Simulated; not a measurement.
# Ge: equation of state with r2SCAN

Ge:

```
CELL_PARAMETERS angstrom
-2.49590 2.65086 1.43695
2.49590 -2.65086 1.43695
2.49590 2.65086 -1.43695
ATOMIC_POSITIONS crystal
Ge 0.31406 0.06406 0.25000
Ge 0.68594 0.93594 0.75000
```

This isn't the form of Ge at room conditions, which is diamond.

```
Program             : unnamed code
Task                : equation of state
Functional          : r2SCAN
Potentials or basis : all-electron LAPW, scalar-relativistic
Basis error allowed : 0.001 eV/atom
k mesh              : 11 × 11 × 11
Occupations         : fermi-dirac, width 0.05 eV
Spin                : no spin polarisation
```

- Equilibrium volume: 18.67 Å³/atom
- Bulk modulus at fixed shape and positions: 78 GPa
- Pressure derivative of the bulk modulus: 4.8

Energy against volume, from the lowest point:
```tsv
volume (Å³/atom)	energy (meV/atom)
17.874	8.87
18.254	2.30
18.634	0.00
19.014	1.50
19.395	6.40
19.775	14.30
20.155	24.85
```

All runs of the series together: 2.8 min on 1 thread of Intel(R) Xeon(R) 6975P-C (Granite Rapids), with other jobs on the host.

Caveat: the cell was scaled at fixed shape and fractional positions, which overstates the stiffness of a crystal with free parameters, most of all of layers and chains.
